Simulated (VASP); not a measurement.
Runs of VASP 6.6.1 on KMgH3. The structure is cubic, space group Pm-3m (No. 221). The conventional cell has a = 4.025 Å, b = 4.025 Å, c = 4.025 Å, α = 90.00°, β = 90.00°, γ = 90.00°. K (site symmetry m-3m) is surrounded by 12 H at 2.85 Å. Mg (site symmetry m-3m) is surrounded by 6 H at 2.01 Å. Around H (site symmetry 4/mmm) lie 2 Mg at 2.01 Å. 

```tsv
task	cell	cutoff (eV)	target pressure	gap on the mesh (eV)	pressure (GPa)
relaxation of cell and atoms	relaxed to 5 GPa	600	5 GPa	(b)	5.0
relaxation of cell and atoms	relaxed	600	-	(a)	0.0
single point	Pm-3m, 11.4 Å³/atom	520	-	4.81	4.8
single point	Pm-3m, 12.72 Å³/atom	520	-	4.41	-0.2
```

Alike in all rows: level r2SCAN; potentials or basis VASP PAW PBE potentials, release 64 (K_sv, Mg, H); no spin polarisation; k mesh 3 × 3 × 3; smearing gaussian 0.01 eV; the mesh is coarse, so values aren't converged.

Problem. Estimate the missing entries.

Solution. (a) 4.42; (b) 4.82.

Caveats: all runs use coarse meshes; the PAW data sets were made with another functional, which shifts forces and pressure a little; an odd mesh through Γ misses points on the zone boundary, where band edges often lie; the cell is relaxed towards a set pressure, so the enthalpy falls and the energy may rise (some runs).

Wall-clock times with 5 atoms in the input: r2SCAN single point (2 runs), 28 to 33 s each; r2SCAN cell relaxation (2 runs), 67 to 79 s each. They ran on one MPI rank of AMD EPYC 7R13 (Zen 3). Launch command: `mpirun -np 1 vasp_std > vasp.out`. The times give a sense of scale, and aren't a controlled comparison. The hosts were shared with other jobs, which can slow a run.
